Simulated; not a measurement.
**What is wrong with this input? (CuO)**

Someone meant to compute CuO with r2SCAN, plane waves and PAW and wrote this input.

```yaml
crystal:
  lattice:
    - [1.990968, -2.15355, 0.0]
    - [1.990968, 2.15355, 0.0]
    - [0.0, 0.0, 5.155928]
  atoms:
    - { symbol: Cu, position: [0.0, 0.5, 0.0], spin: 0.69 }
    - { symbol: Cu, position: [0.5, 0.0, 0.5], spin: 0.69 }
    - { symbol: O, position: [0.5, 0.5, 0.25], spin: 0.36 }
    - { symbol: O, position: [0.5, 0.5, 0.75], spin: 0.36 }
basis:
  ecutwfc: 500
kpoints:
  mp_grid: { grid: [14, 14, 8] }
hamiltonian:
  xc: r2scan
  hubbard: { sites: [{ species: Fe, l: d, u_eff: 4.0 }] }
scf:
  occupations: { method: gaussian, width: 0.1 }
output:
  forces: true
  stress: true
  eigenvalues: true
  populations: true
magnetization:
  spin_polarized: true
```

Command:

```bash
dft run input.yaml --threads 1 --pin off --max-ram 2560MiB --backend cpu --events-out ev --progress --plain --runs-dir out
```

The program printed:

```text
Error: inconsistent input (hamiltonian.hubbard.sites[].species, crystal.atoms): hamiltonian.hubbard: Fe is not a species of this cell
```

Problem. Which fault does the input hold?
A. A smearing wider than the gap allows
B. Too few SCF iterations allowed
C. A charge on a gapped cell under fixed occupations
D. Spin-orbit coupling without non-collinear spin
E. A Hubbard U on a species that isn't in the cell

Solution. E. The entry names no atom of the cell. The cure is the entry removed.

Mended input, as a difference:

```diff
 hamiltonian:
-  hubbard: { sites: [{ species: Fe, l: d, u_eff: 4.0 }] }
```

Result of the mended run: a pressure of -4.09 GPa, site moments (μB) Cu +0.62 (×2), O +0.33 (×2).

Time of the mended run: 5.8 min on 1 thread of Intel(R) Xeon(R) Processor @ 2.50GHz (Skylake/Cascade Lake) (shared host), peak memory 0.98 GiB.

This form isn't the usual stable structure of the compound.